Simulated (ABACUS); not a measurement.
Crystal: LaAg.

```
La Ag
1.0
     3.76000    0.00000    0.00000
     0.00000    3.76000    0.00000
     0.00000    0.00000    3.76000
La Ag
1 1
Direct
  0.50000 0.50000 0.50000
  0.00000 0.00000 0.00000
```

| Property | Result |
| --- | --- |
| Program | ABACUS 3.10.1 |
| Task | single point |
| Functional | PBE |
| Potentials or basis | PseudoDojo NC SR 0.4.1 PBE standard |
| Cutoff | 1510 eV |
| Density cutoff | 6041 eV |
| Basis | plane waves |
| k mesh | 7 × 7 × 7 |
| Occupations | fermi-dirac, width 0.05 eV |
| Spin | no spin polarisation |

On this cell: pressure 3.1 GPa; largest force zero by symmetry; band gap on the k mesh none (metal or under the smearing width).

The same run follows on a disturbed copy (atoms moved at random, drawn with an rms of 0.05 Å):

```
CELL_PARAMETERS angstrom
3.76000 0.00000 0.00000
0.00000 3.76000 0.00000
0.00000 0.00000 3.76000
ATOMIC_POSITIONS crystal
La 0.49446 0.48758 0.49158
Ag 0.00205 0.00561 0.00490
```

What does the disturbed cell give?

The energy (extrapolated to zero smearing) moves by +5.0 meV/atom; pressure 3.2 GPa; largest force 0.224 eV/Å; band gap on the k mesh none (metal or under the smearing width).

Forces in eV/Å, atoms in the order of the input:
```
La   0.072  0.170  0.126
Ag  -0.072 -0.170 -0.126
```

Stress tensor (GPa, compression positive):
```
3.22 0.05 0.04
0.05 3.18 0.09
0.04 0.09 3.20
```

Run times: of two timed runs behind this (PBE single point; inputs of 2 atoms), the shorter took 14 s of wall time and the longer 1.8 min, on 4 MPI ranks of Intel Xeon Platinum 8581C (Emerald Rapids). Launch command: `OMP_NUM_THREADS=1 mpirun -np 4 abacus > log`. The hosts were shared with other jobs.
